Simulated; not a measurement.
## Molecular dynamics of CsNb$_{2}$BiO$_{7}$

Input:

```yaml
crystal:
  lattice:
    - [11.895727, 0.0, 0.0]
    - [0.0, 5.600934, 0.0]
    - [0.0, 0.0, 5.699254]
  atoms:
    - { symbol: Cs, position: [0.5, 0.257167, 0.247834] }
    - { symbol: Cs, position: [0.5, 0.742833, 0.747834] }
    - { symbol: Nb, position: [0.794575, 0.24612, 0.753365] }
    - { symbol: Nb, position: [0.205425, 0.75388, 0.253365] }
    - { symbol: Nb, position: [0.794575, 0.75388, 0.253365] }
    - { symbol: Nb, position: [0.205425, 0.24612, 0.753365] }
    - { symbol: Bi, position: [0.0, 0.275252, 0.187299] }
    - { symbol: Bi, position: [0.0, 0.724748, 0.687299] }
    - { symbol: O, position: [0.816277, 0.444944, 0.074356] }
    - { symbol: O, position: [0.843473, 0.967439, 0.986643] }
    - { symbol: O, position: [0.358936, 0.778265, 0.249834] }
    - { symbol: O, position: [0.156527, 0.967439, 0.986643] }
    - { symbol: O, position: [0.156527, 0.032561, 0.486643] }
    - { symbol: O, position: [0.0, 0.674555, 0.293472] }
    - { symbol: O, position: [0.641064, 0.221735, 0.749834] }
    - { symbol: O, position: [0.816277, 0.555056, 0.574356] }
    - { symbol: O, position: [0.0, 0.325445, 0.793472] }
    - { symbol: O, position: [0.183723, 0.555056, 0.574356] }
    - { symbol: O, position: [0.641064, 0.778265, 0.249834] }
    - { symbol: O, position: [0.358936, 0.221735, 0.749834] }
    - { symbol: O, position: [0.183723, 0.444944, 0.074356] }
    - { symbol: O, position: [0.843473, 0.032561, 0.486643] }
basis:
  ecutwfc: 420.0
kpoints:
  mp_grid: { grid: [1, 2, 2] }
hamiltonian:
  xc: lda
scf:
  occupations: { method: fermi_dirac, width: 0.05 }
  lower_state_search: "off"
md:
  timestep: 1
  n_steps: 110
  ensemble: npt_langevin
  temperature: 700.0
  initial_velocities: maxwell_boltzmann
  seed: 819007
  friction: 0.02
  pressure: 5.0
  fix_cell: [angles]
```

Run as:

```bash
$ dft run input.yaml --threads 2 --pin off --max-ram 5120MiB --backend cpu --events-out ev --progress --plain --runs-dir out
```

It starts from an unrelaxed structure (largest force component 2.71 eV/Å).

Output, in part (step lines):

```
md step     0: t =     0.00 fs  T =   668.2 K  F+E_penalty+E_count = -60739.01644882 eV  E_kin = 1.900122 eV  conserved = -60725.62430983 eV  P_inst = -16.1170 GPa  V = 379.7252 Å³  selection 1  (12 SCF iters)
md step     1: t =     1.00 fs  T =   702.3 K  F+E_penalty+E_count = -60739.04056916 eV  E_kin = 1.997070 eV  conserved = -60725.62442228 eV  P_inst = -16.0217 GPa  V = 379.4548 Å³  selection 1  (9 SCF iters)
md step     2: t =     2.00 fs  T =   692.1 K  F+E_penalty+E_count = -60739.13057908 eV  E_kin = 1.968139 eV  conserved = -60725.62472476 eV  P_inst = -15.7481 GPa  V = 378.7132 Å³  selection 1  (9 SCF iters)
md step     3: t =     3.00 fs  T =   668.7 K  F+E_penalty+E_count = -60739.26785347 eV  E_kin = 1.901539 eV  conserved = -60725.62517178 eV  P_inst = -15.3109 GPa  V = 377.5242 Å³  selection 1  (9 SCF iters)
md step     4: t =     4.00 fs  T =   738.7 K  F+E_penalty+E_count = -60739.43831954 eV  E_kin = 2.100517 eV  conserved = -60725.62579138 eV  P_inst = -14.6422 GPa  V = 375.8841 Å³  selection 1  (9 SCF iters)
md step     5: t =     5.00 fs  T =   725.1 K  F+E_penalty+E_count = -60739.62890991 eV  E_kin = 2.061930 eV  conserved = -60725.62636512 eV  P_inst = -13.8893 GPa  V = 373.9067 Å³  selection 1  (7 SCF iters)
md step     6: t =     6.00 fs  T =   697.2 K  F+E_penalty+E_count = -60739.83741557 eV  E_kin = 1.982560 eV  conserved = -60725.62774387 eV  P_inst = -12.9552 GPa  V = 371.6092 Å³  selection 1  (7 SCF iters)
md step     7: t =     7.00 fs  T =   665.0 K  F+E_penalty+E_count = -60740.04777082 eV  E_kin = 1.891002 eV  conserved = -60725.62823178 eV  P_inst = -11.8383 GPa  V = 368.9612 Å³  selection 1  (7 SCF iters)
[... lines left out ...]
```

The steps, from the saved trajectory:

| time (fs) | T (K) | potential energy less start (eV) | conserved less start (meV/atom) | P (GPa) | volume (Å³) |
| --- | --- | --- | --- | --- | --- |
| 0.0 | 668 | 0.000 | 0.00 | -16.1 | 379.7 |
| 3.0 | 669 | -0.251 | -0.04 | -15.3 | 377.5 |
| 6.0 | 697 | -0.821 | -0.16 | -13.0 | 371.6 |
| 9.0 | 649 | -1.383 | -0.24 | -9.1 | 362.9 |
| 12.0 | 569 | -1.621 | -0.29 | -3.9 | 352.3 |
| 15.0 | 536 | -1.455 | -0.21 | 2.0 | 341.1 |
| 18.0 | 486 | -1.090 | -0.13 | 7.2 | 330.8 |
| 21.0 | 536 | -0.735 | -0.14 | 10.8 | 322.3 |
| 24.0 | 690 | -0.390 | -0.16 | 13.0 | 315.5 |
| 27.0 | 774 | -0.006 | -0.13 | 14.0 | 310.4 |
| 30.0 | 757 | 0.399 | -0.10 | 14.4 | 306.4 |
| 33.0 | 701 | 0.673 | -0.04 | 14.6 | 303.9 |
| 36.0 | 848 | 0.517 | -0.06 | 14.5 | 303.3 |
| 39.0 | 874 | 0.077 | -0.13 | 14.1 | 303.9 |
| 42.0 | 889 | -0.412 | -0.20 | 13.7 | 305.8 |
| 45.0 | 762 | -0.747 | -0.20 | 12.6 | 308.8 |
| 48.0 | 714 | -0.882 | -0.13 | 10.5 | 313.2 |
| 51.0 | 744 | -0.990 | -0.09 | 7.4 | 318.1 |
| 54.0 | 861 | -1.196 | -0.14 | 3.5 | 322.9 |
| 57.0 | 907 | -1.211 | -0.17 | -0.3 | 327.4 |
| 60.0 | 857 | -0.978 | -0.13 | -3.5 | 331.1 |
| 63.0 | 809 | -0.648 | -0.04 | -5.3 | 333.4 |
| 66.0 | 670 | -0.476 | 0.01 | -5.7 | 334.0 |
| 69.0 | 639 | -0.547 | -0.04 | -4.7 | 333.3 |
| 72.0 | 692 | -0.659 | -0.10 | -3.0 | 332.2 |
| 75.0 | 734 | -0.610 | -0.13 | -0.7 | 330.5 |
| 78.0 | 635 | -0.405 | -0.07 | 1.8 | 328.1 |
| 81.0 | 649 | -0.209 | -0.06 | 4.3 | 325.3 |
| 84.0 | 634 | -0.200 | -0.08 | 5.7 | 322.1 |
| 87.0 | 681 | -0.241 | -0.10 | 6.1 | 319.2 |
| 90.0 | 642 | -0.304 | -0.09 | 5.7 | 316.8 |
| 93.0 | 616 | -0.302 | -0.07 | 5.2 | 315.0 |
| 96.0 | 669 | -0.299 | -0.03 | 5.0 | 313.6 |
| 99.0 | 638 | -0.320 | 0.00 | 5.0 | 312.8 |
| 102.0 | 613 | -0.400 | 0.01 | 5.5 | 312.2 |
| 105.0 | 715 | -0.554 | -0.01 | 6.5 | 311.6 |
| 108.0 | 811 | -0.706 | -0.06 | 7.5 | 311.4 |

The run went to its last step. The conserved energy stayed within 0.31 meV per atom of its start (net change -0.055 meV per atom), so the integration is sound. A run of 0.11 ps of so small a system gives no equilibrium averages. Limits of this set-up: coarse k mesh. The cell's volume went from 380 to 311 Å³.

Mean squared displacements from the first frame to the last, about the centre of mass, the cell's change included: Cs 0.16 Å², Nb 0.24 Å², Bi 0.25 Å², O 0.30 Å².

Last frame:

```xyz
22
Lattice="10.5752 0.0000 0.0000 0.0000 5.4898 0.0000 0.0000 0.0000 5.3626" Properties=species:S:1:pos:R:3
Cs 5.152 1.105 1.302
Cs 5.454 4.094 3.834
Nb 8.386 1.255 3.918
Nb 2.235 4.100 1.348
Nb 8.483 4.116 1.259
Nb 2.305 1.377 4.114
Bi 0.009 1.608 1.067
Bi 0.117 4.193 3.622
O 8.541 2.344 0.272
O 8.771 5.117 4.922
O 3.918 4.252 1.228
O 1.732 5.324 5.324
O 1.810 0.060 2.800
O 0.038 3.786 1.152
O 6.666 1.083 3.979
O 8.800 2.780 2.685
O 0.069 1.575 4.300
O 2.003 2.870 2.978
O 6.756 4.498 1.313
O 4.010 1.082 3.998
O 2.114 2.439 0.345
O 9.137 0.056 2.402
```

Run time: 8.9 min on 2 threads of Arm Neoverse V2, with other jobs on the host, peak memory 0.99 GiB.
